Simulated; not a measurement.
**119Sn Mössbauer parameters in SnH10Cl4O5**

Cell: a Materials Project structure (computed, not necessarily an observed phase), taken as it stands.

Space group C2/c (No. 15); a = 12.4912, b = 10.0952, c = 8.7759 Å, β = 103.35°.

| site | Wyckoff | site symmetry | x | y | z |
| --- | --- | --- | --- | --- | --- |
| Sn | 4e | 2 | 0.5000 | 0.7546 | 0.2500 |
| H3 | 8f | 1 | 0.7185 | 0.1358 | 0.2394 |
| H5 | 8f | 1 | 0.5967 | 0.1856 | 0.2214 |
| H6 | 8f | 1 | 0.6149 | 0.9884 | 0.3296 |
| H7 | 8f | 1 | 0.6123 | 0.9135 | 0.5020 |
| H10 | 8f | 1 | 0.5247 | 0.3670 | 0.3401 |
| Cl23 | 8f | 1 | 0.8880 | 0.0992 | 0.0706 |
| Cl25 | 8f | 1 | 0.6389 | 0.7724 | 0.0981 |
| O31 | 8f | 1 | 0.6416 | 0.1074 | 0.2034 |
| O33 | 8f | 1 | 0.5797 | 0.9204 | 0.3864 |
| O34 | 4e | 2 | 0.5000 | 0.3081 | 0.2500 |

One atom of each set is listed; the run and its k-mesh use a cell of 40 atoms with edges of 8.03, 8.03, 8.78 Å.

All values are calculated (DFT, PBE, plane waves and PAW, scalar-relativistic, 420 eV cutoff, Γ-centred 3×3×3 k-points, Fermi–Dirac smearing 0.02 eV), not measured.

Isomer shifts (against SnO₂) follow from the electron density at the nucleus, δ = α(ρ − ρ₀), with α = 0.099 mm s⁻¹ a₀³ and ρ₀ = 183191.44 a₀⁻³ from a line fitted to 8 measured compounds at this level of theory (rms miss 0.12 mm/s). ΔE_Q = ½eQV_zz(1 + η²/3)^½ with Q = -0.132 b for the 23.9 keV state.

(1) Give the isomer shift and quadrupole splitting of each Sn site.

Results:

(1) 

| site | atoms | first shell | ρ − ρ₀ (a₀⁻³) | δ (mm/s) | ΔE_Q (mm/s) | η |
| --- | --- | --- | --- | --- | --- | --- |
| Sn | 2 | 2 O at 2.16 Å, 4 Cl at 2.43 Å | 4.7 | 0.46 | 0.44 | 0.49 |

The shift of Sn is typical of Sn(IV) in an ionic setting.

Without spin–orbit coupling (the program notes it for Sn) the gradients can shift by some per cent, and by up to a factor of two, as the program warns.

The run behind this (40 atoms in its input) needed 90 s (wall time) on one thread of Arm Neoverse V1. Command: `dft run input.yaml --threads 1 --pin off --max-ram 2560MiB --backend cpu --events-out ev --progress --plain --runs-dir out`. The host was shared, and the program was a development build.
